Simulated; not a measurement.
# YSi2Ni2 (I4/mmm): reference runs

Reference runs on YSi2Ni2: the cell as given and a disturbed copy.

All numbers are computed with an electronic-structure code; they aren't measurements. Logs are shortened: lines on timing, memory, paths and dates and some standing lists are left out, and cuts for length are marked.

### Step 1. Starting point

It takes space group I4/mmm (No. 139, tetragonal). The conventional cell has a = 3.959 Å, b = 3.959 Å, c = 9.550 Å, α = 90.00°, β = 90.00°, γ = 90.00°. Y (site symmetry 4/mmm) has 8 Si at 3.06 Å and 8 Ni at 3.10 Å as nearest neighbours. Around Ni (site symmetry -4m2) lie 4 Si at 2.29 Å. Around Si (site symmetry 4mm) lie 4 Ni at 2.29 Å and 1 Si at 2.48 Å.

### Step 2. Single point, PBE, collinear spin, ferromagnetic start

Contents of input.yaml:

```yaml
crystal:
  lattice:
    - [-1.9795, 1.9795, 4.775]
    - [1.9795, -1.9795, 4.775]
    - [1.9795, 1.9795, -4.775]
  atoms:
    - { symbol: "Y", position: [0.0, 0.0, 0.0] }
    - { symbol: Ni, position: [0.25, 0.75, 0.5], spin: 1.0 }
    - { symbol: Ni, position: [0.75, 0.25, 0.5], spin: 1.0 }
    - { symbol: Si, position: [0.63, 0.63, 0.0] }
    - { symbol: Si, position: [0.37, 0.37, 0.0] }
hamiltonian:
  xc: pbe
  pseudopotentials: { kind: paw }
magnetization:
  spin_polarized: true
kpoints:
  mp_grid: { grid: [9, 9, 9] }
scf:
  occupations: { method: fermi_dirac, width: 0.05 }
output:
  forces: true
  stress: true
  eigenvalues: true
```

Potentials or basis: built-in PAW.

Launch:

```console
$ dft run input.yaml --threads 2 --pin off --max-ram 5120MiB --backend cpu --events-out ev --progress --plain --runs-dir out
```

Output:

```text
Warning: RAYON_NUM_THREADS=2 ignored (pool sized by the plan → 2); use --threads N
Engine: dft, aarch64-unknown-linux-gnu
Pseudopotentials: kind: paw
Pseudopotential: Y, paw, valence charge 11, recommended cutoff 420 eV (normal), Y.paw
Pseudopotential: Ni, paw, valence charge 18, recommended cutoff 420 eV (normal), Ni.paw
Pseudopotential: Si, paw, valence charge 4, recommended cutoff 420 eV (normal), Si.paw
Functional definition: PBE
  parameter kappa = 0.804
  parameter beta = 0.06672455060314922
  exchange = pbe_x(kappa = kappa, mu = beta*pi^2/3)
  correlation = pbe_c(beta = beta)
Crystal: 5 atoms, lattice volume = 74.842 Å³
Basis set: ecut = 420 eV, 1491 PW (Γ), exchange–correlation on 80×80×80 points (8 copies of the dense FFT grid, shifted against one another)
Bands: 35, of which v1, the nominal top of the filled ones, is band 28 counted from 1 (27 counted from 0)
Symmetry: 16 space group operations
Space group: I4/mmm (ITA 139), of the structure as read, at distance tolerance 4.2e-5 Å
Magnetic group: BNS 139.531 (UNI 1191), of the structure as read, at distance tolerance 4.2e-5 Å
k-points: 75 of 729
Non-local potential: Y, projectors of the file, l = 0: 3, l = 1: 2, l = 2: 2, l = 3: 1
Non-local potential: Ni, projectors of the file, l = 0: 3, l = 1: 2, l = 2: 3, l = 3: 1
Non-local potential: Si, projectors of the file, l = 0: 2, l = 1: 2, l = 2: 2
PAW form: soft (Blöchl's): semilocal exchange-correlation on the pseudo side does not see the compensation charge
PAW one-centre angular grid: Y, 590 points (default); XC on 64 Gauss nodes
PAW one-centre angular grid: Ni, 590 points (default); XC on 64 Gauss nodes
PAW one-centre angular grid: Si, 110 points (default); XC on 64 Gauss nodes
Initial density: superposition of atomic densities (chi_scale 0.1, normalization cell, long waves kept (reshape's long-wave potential 0.00 eV rms))
Starting moments: Σ|m| = 2 μB on 2 of 5 sites
Initial wavefunctions: pseudopotential atomic-orbital guess
Functional: x = pbe(κ = 0.804, μ = 0.2195149727645171), c = pbe(β = 0.06672455060314922)
SCF iter   1: F=—  HF=-16804.995351 eV  |F-HF|=—  |Δ(HF+E_count)|=         —  Δρ=9.27e-2 (↑9.27e-2 ↓5.74e-2)  dr2=1.21e1  dr2_m=3.71e-1  M=1.291 μB ∫|m|=1.427 μB  β_m=0.30  ethr=3.10e-3  ⟨swp⟩=6.0  Hψ=20580  notcnv=0
Mixer restart at iter 1: flushing history
preconditioner: auto → Kerker (q_TF=auto, 2.592 Å⁻¹)  [metal: Δε(μ)=0.012 eV  Ē_g=9.559 eV  σ=0.050 eV  W_gap=0.06  n_scr=22 (ndim 8)  ℏωp=26.1 eV  f_vac=0.000  D(μ)=2.56/eV (n_scr^D=14)]
spin=Collinear: Kerker preconditioning applied to the charge; magnetization (m = ρ↑ − ρ↓) channel mixes plain (no charge-response kernel on spin).
SCF iter   2: F=—  HF=-16800.742906 eV  |F-HF|=—  |Δ(HF+E_count)|=    4.25e0  Δρ=6.23e-2 (↑2.42e-2 ↓6.23e-2)  dr2=8.31e-1  dr2_m=1.15e0  M=0.682 μB ∫|m|=0.757 μB  β_m=0.28  ethr=3.10e-3  ⟨swp⟩=2.8  Hψ=11762  notcnv=0  defer=233
SCF iter   3: F=—  HF=-16801.751142 eV  |F-HF|=—  |Δ(HF+E_count)|=    1.01e0  Δρ=4.45e-2 (↑2.89e-2 ↓4.45e-2)  dr2=2.58e-1  dr2_m=8.70e-1  M=0.601 μB ∫|m|=0.672 μB  β_m=0.22  ethr=1.51e-3  ⟨swp⟩=2.0  Hψ=9118  notcnv=0  defer=252
SCF iter   4: F=—  HF=-16802.771504 eV  |F-HF|=—  |Δ(HF+E_count)|=    1.02e0  Δρ=4.26e-2 (↑2.30e-2 ↓4.26e-2)  dr2=3.42e-1  dr2_m=7.08e-1  M=0.341 μB ∫|m|=0.407 μB  β_m=0.32  ethr=4.69e-4  ⟨swp⟩=2.3  Hψ=7681  notcnv=0  defer=252
SCF iter   5: F=—  HF=-16804.039749 eV  |F-HF|=—  |Δ(HF+E_count)|=    1.27e0  Δρ=2.54e-2 (↑2.54e-2 ↓6.62e-3)  dr2=4.37e-1  dr2_m=8.40e-2  M=0.045 μB ∫|m|=0.081 μB  β_m=0.81  ethr=4.69e-4  ⟨swp⟩=3.1  Hψ=11338  notcnv=0  defer=254
SCF iter   6: F=—  HF=-16804.066380 eV  |F-HF|=—  |Δ(HF+E_count)|=   2.66e-2  Δρ=1.69e-2 (↑2.09e-3 ↓1.69e-2)  dr2=1.49e-1  dr2_m=5.19e-2  M=-0.094 μB ∫|m|=0.119 μB  β_m=0.91  ethr=4.69e-4  ⟨swp⟩=2.5  Hψ=8061  notcnv=0  defer=255
SCF iter   7: F=—  HF=-16804.045993 eV  |F-HF|=—  |Δ(HF+E_count)|=   2.04e-2  Δρ=5.65e-3 (↑5.65e-3 ↓2.79e-3)  dr2=8.71e-3  dr2_m=1.16e-2  M=-0.035 μB ∫|m|=0.048 μB  β_m=0.95  ethr=2.71e-4  ⟨swp⟩=2.0  Hψ=7712  notcnv=0  defer=255
SCF iter   8: F=—  HF=-16804.044886 eV  |F-HF|=—  |Δ(HF+E_count)|=   1.11e-3  Δρ=9.68e-3 (↑5.01e-3 ↓9.68e-3)  dr2=1.79e-2  dr2_m=3.68e-2  M=0.057 μB ∫|m|=0.081 μB  β_m=0.95  ethr=1.58e-5  ⟨swp⟩=2.0  Hψ=8638  notcnv=0  defer=255
SCF iter   9: F=—  HF=-16804.044851 eV  |F-HF|=—  |Δ(HF+E_count)|=   3.49e-5  Δρ=3.31e-3 (↑2.14e-3 ↓3.31e-3)  dr2=1.02e-3  dr2_m=5.06e-3  M=0.022 μB ∫|m|=0.031 μB  β_m=0.98  ethr=1.58e-5  ⟨swp⟩=1.8  Hψ=7532  notcnv=0  defer=250
SCF iter  10: F=—  HF=-16804.044771 eV  |F-HF|=—  |Δ(HF+E_count)|=   8.05e-5  Δρ=2.43e-4 (↑2.43e-4 ↓1.14e-4)  dr2=1.59e-5  dr2_m=2.00e-5  M=0.001 μB ∫|m|=0.002 μB  β_m=0.99  ethr=1.86e-6  ⟨swp⟩=2.0  Hψ=7161  notcnv=0  defer=251
SCF iter  11: F=—  HF=-16804.044771 eV  |F-HF|=—  |Δ(HF+E_count)|=   3.31e-7  Δρ=3.14e-5 (↑1.78e-5 ↓3.14e-5)  dr2=1.19e-6  dr2_m=4.92e-8  M=0.000 μB ∫|m|=0.000 μB  β_m=0.99  ethr=2.89e-8  ⟨swp⟩=1.7  Hψ=6651  notcnv=0  defer=250
SCF iter  12: F=—  HF=-16804.044771 eV  |F-HF|=—  |Δ(HF+E_count)|=   3.14e-8  Δρ=4.98e-6 (↑4.70e-6 ↓4.98e-6)  dr2=5.77e-8  dr2_m=6.40e-11  M=-0.000 μB ∫|m|=0.000 μB  β_m=1.00  ethr=2.17e-9  ⟨swp⟩=2.0  Hψ=7060  notcnv=0  defer=251
SCF iter  13: F=-16804.044771 eV  HF=-16804.044771 eV  |F-HF|=9.82e-11  |Δ(HF+E_count)|=   5.25e-9  Δρ=5.54e-7 (↑5.54e-7 ↓5.23e-7)  dr2=5.93e-10  dr2_m=1.98e-11  M=0.000 μB ∫|m|=0.000 μB  ethr=1.05e-10  ⟨swp⟩=7.2  Hψ=20075  notcnv=0
SCF 1 converged in 13 iterations: F = -16804.044771 eV  dr2 = 5.93e-10
WARN: the starting moments were not kept: the SCF closed with an absolute magnetisation of 6.7e-6 μB, where they sum to 2 μB in size (2 sites). That is at most 0.1 of that sum. Measured as dr2_m measures the in/out step, that magnetisation stands 3.8e-11 eV from none, at or under the dr2_threshold of 1.0e-7 eV: it is no larger than a step whose dr2_m would equal this threshold. The system may hold no moment; this SCF shows only that its start led to no more than that. To try another start: raise the starting moments (crystal.atoms[].spin, magnetization.per_species, magnetization.initial_magnetization, or on a non-collinear deck that types none of these the spinor_matrix: blocks that start its atoms; where the total moment is fixed, keep their sum and leave initial_magnetization as it is; typed ones take the place of any that the run laid by itself, positive ones on a crystal's lanthanoids without a Hubbard term where scf.initial_density.shell_occupations: [] is typed) or, if the notice of its spin-set hold's release reads "site moments contracting" or "site moments show no strong build", lengthen the hold (scf.mixing.spin_hold: { on: { confirm: 4 } }). Each may lead to a state that holds a moment. A second SCF, from the converged charge density, with the starting moments and any scf.initial_density.shell_occupations laid on it anew, would have followed, and was not run: the deck does not ask for one (magnetization.retry_lost_moments is false, the default). To let it run, set magnetization.retry_lost_moments: true and run the deck again, where that key's refused combinations let it; where memory then withholds it, that run's warning says so.
SCF converged after 13 iterations
Magnetization: 0.0000 μB (27.5000 up, 27.5000 down)
Absolute magnetization: 0.0000 μB (∫|ρ↑−ρ↓|, with the PAW one-centre terms)
Spin contamination: 0.0000 ħ² per cell (⟨S²⟩ above its minimum at these occupations)
Per-site moments (μB) at R_I (Å): [(1.803219878306073e-7, 1.2632311765586248), (2.4913220995173923e-6, 0.9435107955339261), (2.4913220994816945e-6, 0.9435107955339261), (5.688556390774288e-8, 0.9435107955339261), (5.688556390724522e-8, 0.9435107955339261)]
Free energy (F): -16804.044771 eV
Harris-Foulkes:  -16804.044771 eV  (|F-HF|=9.82e-11)
Internal energy: -16804.019516 eV  (E = F + TS)
E sigma→0 (E₀):  -16804.032144 eV
Entropy (-TS):   -0.025255 eV (-5.051 meV/atom)
Fermi energy:    13.362261 eV
--- Per-component energies (eV) ---
  E_band       = -761.614203
  E_kinetic    = 961.245990
  E_local      = -10237.769232  (includes V_loc(G=0)·N_el)
  E_nonlocal   = 1370.958027
  E_hartree    = 4387.213504
  E_xc         = -458.645468
  E_vxc        = -518.478450  (∫ρ·V_xc dr)
  E_paw        = -7111.883654  (= ΣΔE_a)
  E_vpaw       = -1111.999742  (= ΣTr[D̂ρ^β])
  E_aug_tail   = 0.000948  (compensation charges beyond the density's cutoff)
  E_ewald      = -5715.139631
  E_smearing   = -0.025255  (= −TS)
  E_closure    = 0.000000  (closes the sum)
  Σ components = -16804.044771   (vs F -16804.044771, Δ=0.00e0)
--- Forces (eV/Å), atoms counted from 1 ---
  atom   1  Y      0.00000000     0.00000000    -0.00000000
  atom   2  Ni     0.00000000    -0.00000000     0.00000000
  atom   3  Ni     0.00000000    -0.00000000     0.00000000
  atom   4  Si     0.00000000     0.00000000    -0.44497745
  atom   5  Si     0.00000000     0.00000000     0.44497745
  max |Σ_I F_I| component: 1.11e-16 eV/Å
--- Stress (GPa, compression-positive) ---
        1.864573       0.000000       0.000000
        0.000000       1.864573       0.000000
        0.000000       0.000000       0.194648
  P = ⅓ Tr σ = 1.3079 GPa (13.079 kbar)
--- Band table (eV; the first three rows and the last of 150) ---
  k-point 0 ↑: bands = ["-89.9722", "-89.9680", "-50.3912", "-50.3912", "-50.3742", "-50.3686", "-50.3622", "-50.3622", "-28.7205", "-8.7891", "-8.7200", "-8.7200", "2.3534", "6.7407", "7.7527", "9.9706", "9.9706", "10.2589", "10.7390", "11.0131", "11.0131", "11.5535", "11.8481", "11.8829", "12.0651", "12.0651", "12.5073", "12.9085", "15.2922", "15.2922", "16.4224", "16.8301", "17.9379", "17.9584", "18.5842"]
  k-point 1 ↑: bands = ["-89.9720", "-89.9682", "-50.3916", "-50.3875", "-50.3738", "-50.3689", "-50.3660", "-50.3619", "-28.7189", "-8.7854", "-8.7392", "-8.7344", "2.5857", "6.6817", "7.9349", "9.6693", "10.0101", "10.3716", "10.4818", "10.5872", "11.3537", "11.4945", "11.7847", "11.7877", "11.8267", "12.0048", "12.7574", "12.7645", "14.1530", "15.8353", "17.0458", "17.3204", "17.6995", "18.1954", "19.0816"]
  k-point 2 ↑: bands = ["-89.9714", "-89.9689", "-50.3925", "-50.3782", "-50.3755", "-50.3730", "-50.3697", "-50.3611", "-28.7147", "-8.7827", "-8.7765", "-8.7709", "3.2029", "6.5829", "8.1627", "9.3254", "9.4094", "10.1271", "10.5157", "10.5586", "11.3969", "11.5830", "11.6337", "11.6460", "11.6882", "11.8156", "12.5166", "12.8794", "13.4037", "17.0036", "17.1144", "17.4755", "18.0789", "18.2218", "18.7673"]
  k-point 74 ↓: bands = ["-89.9721", "-89.9681", "-50.3904", "-50.3904", "-50.3740", "-50.3687", "-50.3631", "-50.3631", "-28.7193", "-8.8086", "-8.7391", "-8.7182", "3.8708", "4.0578", "8.7701", "9.9141", "9.9688", "10.2664", "10.3335", "10.6711", "10.7060", "11.0791", "11.8463", "12.0699", "12.1371", "12.8468", "13.9258", "14.2325", "15.7404", "16.1188", "16.3340", "16.5227", "17.4549", "17.5140", "18.3589"]
```

It took 23 s on 2 threads of Arm Neoverse V1, shared host; peak memory 0.62 GiB.

What came out:

| Quantity | Value |
| --- | --- |
| Free energy | -16804.0448 eV |
| Pressure | 1.3 GPa |
| Largest force | 0.445 eV/Å |
| Band gap on the k mesh | none (metal or under the smearing width) |
| Net moment | 0.00 μB per cell |
| Absolute moment | 0.00 μB per cell |

Forces in eV/Å, atoms in the order of the input:
```
Y    0.000  0.000  0.000
Ni   0.000  0.000  0.000
Ni   0.000  0.000  0.000
Si   0.000  0.000 -0.445
Si   0.000  0.000  0.445
```

Levels at points of the mesh, in eV from the Fermi level:
Spin up:
```
           k point  band 25  band 26  band 27  band 28  band 29  band 30
(0.00, 0.00, 0.00)    -1.30    -1.30    -0.86    -0.45     1.93     1.93
```
Spin down:
| k point | band 23 | band 24 | band 25 | band 26 | band 27 | band 28 | band 29 | band 30 | band 31 | band 32 |
| --- | --- | --- | --- | --- | --- | --- | --- | --- | --- | --- |
| (0.00, 0.00, 0.00) | -1.51 | -1.48 | -1.30 | -1.30 | -0.86 | -0.45 | 1.93 | 1.93 | 3.06 | 3.47 |

Caveat: the starting moments weren't kept.

### Step 3. Single point, PBE, collinear spin, ferromagnetic start (atoms moved at random, drawn with an rms of 0.05 Å)

Contents of input.yaml:

```yaml
crystal:
  lattice:
    - [-1.9795, 1.9795, 4.775]
    - [1.9795, -1.9795, 4.775]
    - [1.9795, 1.9795, -4.775]
  atoms:
    - { symbol: "Y", position: [0.00067, -0.024804, -0.018953] }
    - { symbol: Ni, position: [0.251772, 0.755346, 0.500141], spin: 1.0 }
    - { symbol: Ni, position: [0.738251, 0.256721, 0.498479], spin: 1.0 }
    - { symbol: Si, position: [0.621418, 0.638192, 0.005472] }
    - { symbol: Si, position: [0.365607, 0.374544, -0.005641] }
hamiltonian:
  xc: pbe
  pseudopotentials: { kind: paw }
magnetization:
  spin_polarized: true
kpoints:
  mp_grid: { grid: [9, 9, 9] }
scf:
  occupations: { method: fermi_dirac, width: 0.05 }
output:
  forces: true
  stress: true
  eigenvalues: true
```

Potentials or basis: built-in PAW.

Launch:

```console
$ dft run input.yaml --threads 2 --pin off --max-ram 5120MiB --backend cpu --events-out ev --progress --plain --runs-dir out
```

Output:

```text
Warning: RAYON_NUM_THREADS=2 ignored (pool sized by the plan → 2); use --threads N
[... 78 lines left out ...]
  atom   3  Ni    -0.04259050     0.12946383     0.06109367
  atom   4  Si    -0.45324769     0.18139600     0.02753788
  atom   5  Si    -0.23402800     0.06105356     0.03170048
  max |Σ_I F_I| component: 3.05e-6 eV/Å
--- Stress (GPa, compression-positive) ---
        1.800926      -0.228896       0.122893
       -0.228896       0.970568      -0.395331
        0.122893      -0.395331       0.824459
  P = ⅓ Tr σ = 1.1987 GPa (11.987 kbar)
--- Band table (eV; the first three rows and the last of 730) ---
  k-point 0 ↑: bands = ["-89.9561", "-89.9518", "-50.3860", "-50.3682", "-50.3635", "-50.3562", "-50.3468", "-50.3281", "-28.7011", "-8.7732", "-8.7130", "-8.7081", "2.3428", "6.7883", "7.6949", "9.9463", "10.0066", "10.3079", "10.7839", "11.0573", "11.0798", "11.5447", "11.7928", "11.9205", "12.0984", "12.1296", "12.5278", "12.8600", "15.0681", "15.2025", "16.4669", "16.8208", "17.8563", "17.9971", "18.5551"]
  k-point 1 ↑: bands = ["-89.9558", "-89.9520", "-50.3845", "-50.3682", "-50.3633", "-50.3561", "-50.3471", "-50.3295", "-28.6994", "-8.7695", "-8.7304", "-8.7250", "2.5737", "6.7294", "7.8751", "9.6665", "10.0193", "10.4118", "10.5364", "10.6417", "11.3949", "11.5072", "11.7611", "11.8028", "11.8473", "12.0574", "12.7124", "12.7916", "14.0673", "15.6521", "17.0728", "17.2819", "17.7580", "18.1610", "19.1409"]
  k-point 2 ↑: bands = ["-89.9552", "-89.9526", "-50.3821", "-50.3700", "-50.3633", "-50.3560", "-50.3458", "-50.3319", "-28.6952", "-8.7741", "-8.7630", "-8.7601", "3.1821", "6.6308", "8.1073", "9.3109", "9.4709", "10.1283", "10.5545", "10.6154", "11.4079", "11.5736", "11.6293", "11.6626", "11.7198", "11.8858", "12.4820", "12.9078", "13.3487", "16.7871", "17.1069", "17.5478", "18.0208", "18.3052", "18.7445"]
  k-point 364 ↓: bands = ["-89.9548", "-89.9530", "-50.3814", "-50.3717", "-50.3623", "-50.3573", "-50.3434", "-50.3332", "-28.6927", "-8.8212", "-8.7612", "-8.7562", "3.7234", "6.0715", "8.4465", "8.9366", "9.5251", "10.2172", "10.4998", "10.6378", "11.1780", "11.2548", "11.3913", "11.5291", "11.6668", "12.0090", "12.6501", "13.1368", "13.6528", "16.2569", "17.1226", "17.4979", "17.7544", "18.2539", "18.8444"]
```

Run time: 3.6 min. Hardware: 2 threads of Arm Neoverse V1, shared host; peak memory 1.5 GiB.

What came out:

```yaml
Free_energy: -16803.9983 eV
Pressure: 1.2 GPa
Largest_force: 0.832 eV/Å
Band_gap_on_the_k_mesh: none (metal or under the smearing width)
Net_moment: 0.00 μB per cell
Absolute_moment: 0.00 μB per cell
```

Forces on the atoms (eV/Å):
```
Y    0.765 -0.270  0.186
Ni  -0.035 -0.102 -0.306
Ni  -0.043  0.129  0.061
Si  -0.453  0.181  0.028
Si  -0.234  0.061  0.032
```

Stress tensor (GPa, compression positive):
```
 1.80 -0.23  0.12
-0.23  0.97 -0.40
 0.12 -0.40  0.82
```

Levels at points of the mesh, in eV from the Fermi level:
Spin up:
| k point | band 23 | band 24 | band 25 | band 26 | band 27 | band 28 | band 29 | band 30 | band 31 | band 32 |
| --- | --- | --- | --- | --- | --- | --- | --- | --- | --- | --- |
| (0.00, 0.00, 0.00) | -1.55 | -1.42 | -1.24 | -1.21 | -0.82 | -0.48 | 1.72 | 1.86 | 3.12 | 3.48 |
Spin down:
```tsv
k point	band 24	band 25	band 26	band 27	band 28	band 29	band 30	band 31
(0.00, 0.00, 0.00)	-1.42	-1.24	-1.21	-0.82	-0.48	1.72	1.86	3.12
```

Caveat: the starting moments weren't kept.
